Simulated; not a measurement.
The system is YN.

```xyz
2
Lattice="0.0000 2.6480 2.6480 2.6480 0.0000 2.6480 2.6480 2.6480 0.0000" Properties=species:S:1:pos:R:3 pbc="T T T"
Y     0.0000    0.0000    0.0000
N     1.3240    1.3240    1.3240
```

The cell comes from a database or a generator and needn't be the stable form of this composition.

Base run:

```yaml
Program: an electronic-structure code
Functional: revPBE
Potentials_or_basis: built-in PAW
Cutoff: "420 eV (not typed: the program's choice for these potentials)"
k_mesh: 9 × 9 × 9
Occupations: fermi-dirac, width 0.05 eV
Spin: no spin polarisation
```

Its results: band gap on the k mesh 2.17 eV, indirect (least direct gap 2.39 eV); pressure 0.6 GPa.

Q: The run is repeated on the same cell with these changes: functional from revPBE to PBE; occupations from fermi-dirac, width 0.05 eV to gaussian, width 0.011 eV. What comes out?

A: Band gap on the k mesh 2.10 eV, indirect (least direct gap 2.32 eV); pressure -1.1 GPa.

Caveats: the k mesh misses the band edges, so the gap on the mesh is wider than the one along the path (some runs); the PAW data sets come from PBE, with cores solved anew for the run's functional, which leaves a small shift of forces and pressure (some runs); odd divisions of the mesh miss points on the zone boundary, where band edges often lie, so the gap on the mesh can be too wide (some runs).

Wall times with 2 atoms in the input: PBE single point, 1.5 s; revPBE band structure, 2.8 s. They ran on 2 threads of Arm Neoverse V1. Launch command: `dft run input.yaml --threads 2 --pin off --max-ram 5632MiB --backend cpu --events-out ev --progress --plain --runs-dir out`. The times give a sense of scale, and aren't a controlled comparison. The hosts were shared, so the times are rough. The program was a development build.
